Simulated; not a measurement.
The system is Li2O.

```
O Li
1.0
     0.00000    2.32685    2.32685
     2.32685    0.00000    2.32685
     2.32685    2.32685    0.00000
O Li
1 2
Direct
  0.00000 0.00000 0.00000
  0.25000 0.25000 0.25000
  0.75000 0.75000 0.75000
```

The cell comes from a database or a generator and needn't be the stable form of this composition.

| Property | Result |
| --- | --- |
| Program | unnamed code |
| Task | relaxation of cell and atoms |
| Functional | revPBE |
| Dispersion | D3(BJ) |
| Potentials or basis | built-in PAW |
| Cutoff | 420 eV (not typed: the program's choice for these potentials) |
| k mesh | 10 × 10 × 10 |
| Occupations | fermi-dirac, width 0.05 eV |
| Spin | no spin polarisation |

At the start: volume 8.40 Å³/atom.

Q: Where does the relaxation end?

A: It ends after 8 steps and the volume is 7.49 Å³/atom (-10.8 %); space group Fm-3m (No. 225, to 0.05 Å).

The path:
```
step  energy change (eV)  largest force (eV/Å)  volume (Å³)
   1              0.0000                0.0000        25.20
   2             -0.0433                0.0000        24.30
   3             -0.0832                0.0000        22.30
   4             -0.0833                0.0000        22.58
   5             -0.0833                0.0000        22.55
   6             -0.0792                0.0000        22.55
   7             -0.0796                0.0000        22.47
   8             -0.0793                0.0000        22.47
```

Final structure:
```
O Li
1.0
     0.00000    2.23964    2.23964
     2.23964    0.00000    2.23964
     2.23964    2.23964    0.00000
O Li
1 2
Direct
  0.00000 0.00000 0.00000
  0.25000 0.25000 0.25000
  0.75000 0.75000 0.75000
```

Caveat: the plane-wave basis is chosen anew once the cell has moved, so the energies of steps on either side of that aren't comparable; the pressure holds a Pulay correction of +0.5 GPa for the finite cutoff; the PAW data sets come from PBE, with cores solved anew for the run's functional, which leaves a small shift of forces and pressure.

Timing: the revPBE+D3(BJ) cell relaxation behind this (3 atoms in its input) took 1.5 s of wall time on 2 threads of AMD EPYC 9R45 (Zen 5), with a peak memory of 0.33 GiB. The command was `dft run input.yaml --threads 2 --pin off --max-ram 5632MiB --backend cpu --events-out ev --progress --plain --runs-dir out`. The host was shared, and the program was a development build.
